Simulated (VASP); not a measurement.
Set up this calculation in VASP 6.6.1, as the native input.

```
Task                   : dielectric tensor
Functional             : PBE
Potentials or basis    : VASP PAW PBE potentials, release 64 (Ga_d, P)
Cutoff                 : 600 eV
k mesh                 : 15 × 15 × 7
Occupations            : gaussian, width 0.03 eV
Spin                   : no spin polarisation
Monkhorst-Pack mesh    : no
Further INCAR settings : ALGO = Normal; EDIFF = 1e-08
```

The structure of GaP lies in POSCAR:

```
GaP                                     
1.0
    3.8811690659      0.0000000000      0.0000000000
   -1.9405845329      3.3611910074      0.0000000000
    0.0000000000     -0.0000000000      6.3950932346
  Ga              P             
     2     2
Direct
     0.6666666699999979    0.3333333300000021    0.4999776740152400
     0.3333333300000021    0.6666666699999979    0.9999776740152400
     0.6666666699999979    0.3333333300000021    0.8740223259847553
     0.3333333300000021    0.6666666699999979    0.3740223259847552
```

Measurements of this composition are mostly on another form, of space group No. 216.

These files were run (other wordings do the same):

INCAR

```
SYSTEM = GaP
  PREC = Accurate
  ENCUT = 600
  EDIFF = 1E-8
  ISMEAR = 0
  SIGMA = 0.03
  LREAL = .FALSE.
  LASPH = .TRUE.
  NELM = 80
  ALGO = Normal
  ISIF = 2
  LWAVE = .FALSE.
  LCHARG = .FALSE.
  GGA = PE
  LEPSILON = .TRUE.
  KPAR = 2
```

KPOINTS

```
regular mesh
0
G
  15 15 7
  0 0 0
```

Potentials or basis: VASP PAW PBE potentials, release 64 (Ga_d, P).

Run with:

```console
$ cat potpaw_PBE.64/Ga_d/POTCAR potpaw_PBE.64/P/POTCAR > POTCAR
$ mpirun -np 2 vasp_std > vasp.out
```

Results of the run:

```yaml
Band_gap_on_the_k_mesh: 1.29 eV, direct
Electronic_dielectric_tensor_diagonal: 10.20, 10.20, 10.61
Born_charges_mean_of_the_diagonal: Ga +2.16; P -2.16 e
```

Caveat: an odd mesh through Γ misses points on the zone boundary, where band edges often lie.

Run time: 17 min on 2 MPI ranks on Intel(R) Xeon(R) 6975P-C (Granite Rapids), with other jobs on the host, peak memory 1.9 GiB a rank.
